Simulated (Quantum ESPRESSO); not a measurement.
A calculation with Quantum ESPRESSO 7.5 of TbS (ASE script, Cartesian positions):

The input run.py:

```python
import numpy as np
from ase.calculators.espresso import Espresso, EspressoProfile
from ase.io import read

atoms = read('TbS.xyz')
atoms.set_initial_magnetic_moments([6.0, 0.0])

input_data = {
    'control': {'calculation': 'scf', 'prefix': 'pwscf', 'outdir': './tmp', 'tprnfor': True, 'tstress': True, 'disk_io': 'nowf'},
    'system': {'ecutwfc': 55.0, 'ecutrho': 440.0, 'nbnd': 22, 'occupations': 'smearing', 'smearing': 'fd', 'degauss': 0.00367493, 'nspin': 2},
    'electrons': {'conv_thr': 4e-10, 'electron_maxstep': 120, 'mixing_beta': 0.3},
}
pseudopotentials = {'S': 's_pbe_v1.4.uspp.F.UPF', 'Tb': 'Tb.paw.z_19.atompaw.wentzcovitch.v1.2.upf'}
profile = EspressoProfile(command='pw.x', pseudo_dir='pseudo')
dft = Espresso(profile=profile, input_data=input_data, pseudopotentials=pseudopotentials, kpts=(8, 8, 8), koffset=(0, 0, 0))
atoms.calc = dft

print(f'energy {atoms.get_potential_energy():.8f} eV')
print('forces (eV/A)')
print(np.round(atoms.get_forces(), 6))
print('stress (eV/A^3, Voigt)')
print(np.round(atoms.get_stress(), 8))
print(f'Fermi level {dft.get_fermi_level():.4f} eV')
```

Contents of TbS.xyz:

```xyz
2
Lattice="0.0000000000 2.7580000000 2.7580000000 2.7580000000 0.0000000000 2.7580000000 2.7580000000 2.7580000000 0.0000000000" Properties=species:S:1:pos:R:3 pbc="T T T"
Tb     0.0000000000      0.0000000000      0.0000000000
S      2.7580000000      2.7580000000      2.7580000000
```

Potentials or basis: SSSP 1.3 efficiency PBE.

Command:

```sh
$ OMP_NUM_THREADS=1 python run.py
```

Question: Write the same calculation in another form: native input, structure typed inline.

Answer: As run:

The input pw.in:

```
&CONTROL
  calculation = 'scf'
  prefix = 'pwscf'
  outdir = './tmp'
  pseudo_dir = './pseudo'
  tprnfor = .true.
  tstress = .true.
  disk_io = 'low'
/
&SYSTEM
  ibrav = 0
  nat = 2
  ntyp = 2
  ecutwfc = 55
  ecutrho = 440
  nbnd = 22
  occupations = 'smearing'
  smearing = 'fd'
  degauss = 0.00367493
  nspin = 2
  starting_magnetization(1) = 0.3158
  starting_magnetization(2) = 0
/
&ELECTRONS
  conv_thr = 4d-10
  electron_maxstep = 120
  mixing_beta = 0.3
/
ATOMIC_SPECIES
Tb   158.9254 Tb.paw.z_19.atompaw.wentzcovitch.v1.2.upf
S     32.0600 s_pbe_v1.4.uspp.F.UPF
CELL_PARAMETERS angstrom
   0.0000000000    2.7580000000    2.7580000000
   2.7580000000    0.0000000000    2.7580000000
   2.7580000000    2.7580000000    0.0000000000
ATOMIC_POSITIONS crystal
Tb     0.0000000000    0.0000000000    0.0000000000
S      0.5000000000    0.5000000000    0.5000000000
K_POINTS automatic
8 8 8 0 0 0
```

The input pp_density.in:

```
&INPUTPP
  prefix = 'pwscf'
  outdir = './tmp'
  filplot = 'density.dat'
  plot_num = 0
/
&PLOT
  nfile = 1
  filepp(1) = 'density.dat'
  iflag = 3
  output_format = 6
  fileout = 'density.cube'
/
```

File pp_potential.in:

```
&INPUTPP
  prefix = 'pwscf'
  outdir = './tmp'
  filplot = 'potential.dat'
  plot_num = 11
/
&PLOT
  nfile = 1
  filepp(1) = 'potential.dat'
  iflag = 3
  output_format = 6
  fileout = 'potential.cube'
/
```

The input pp_spin.in:

```
&INPUTPP
  prefix = 'pwscf'
  outdir = './tmp'
  filplot = 'spin.dat'
  plot_num = 6
/
&PLOT
  nfile = 1
  filepp(1) = 'spin.dat'
  iflag = 3
  output_format = 6
  fileout = 'spin.cube'
/
```

Potentials or basis: SSSP 1.3 efficiency PBE.

Command:

```console
$ OMP_NUM_THREADS=1 pw.x -in pw.in > pw.out
$ OMP_NUM_THREADS=1 pp.x -in pp_density.in > pp_density.out
$ OMP_NUM_THREADS=1 pp.x -in pp_potential.in > pp_potential.out
$ OMP_NUM_THREADS=1 pp.x -in pp_spin.in > pp_spin.out
```

Both were run:

|  | ASE script, Cartesian positions | native input, structure typed inline |
| --- | --- | --- |
| Pressure | 1.9 GPa | 1.9 GPa |
| Band gap on the k mesh | none (metal or under the smearing width) | none (metal or under the smearing width) |
| Net moment | 5.62 μB per cell | 5.62 μB per cell |
| Absolute moment | 5.80 μB per cell | 5.80 μB per cell |
| Site moments | Tb +5.69; S -0.02 μB | Tb +5.69; S -0.02 μB |
| Valence electrons inside the program's atomic spheres | Tb 16.25; S 5.16 | Tb 16.25; S 5.16 |

Keys that steer only the numerical path or the files written may differ.

Caveat: the magnetic or orbital state may not be the lowest; spin-orbit coupling is left out, which moves the levels of the heavy elements; without U or exact exchange the f levels are misplaced, which can close gaps and shift moments and volumes.

Of two timed runs behind this (PBE single point; inputs of 2 atoms), the shorter took 4.5 min of wall time and the longer 5.1 min, on one thread of Arm Neoverse V1. The hosts were shared with other jobs, which can slow a run.
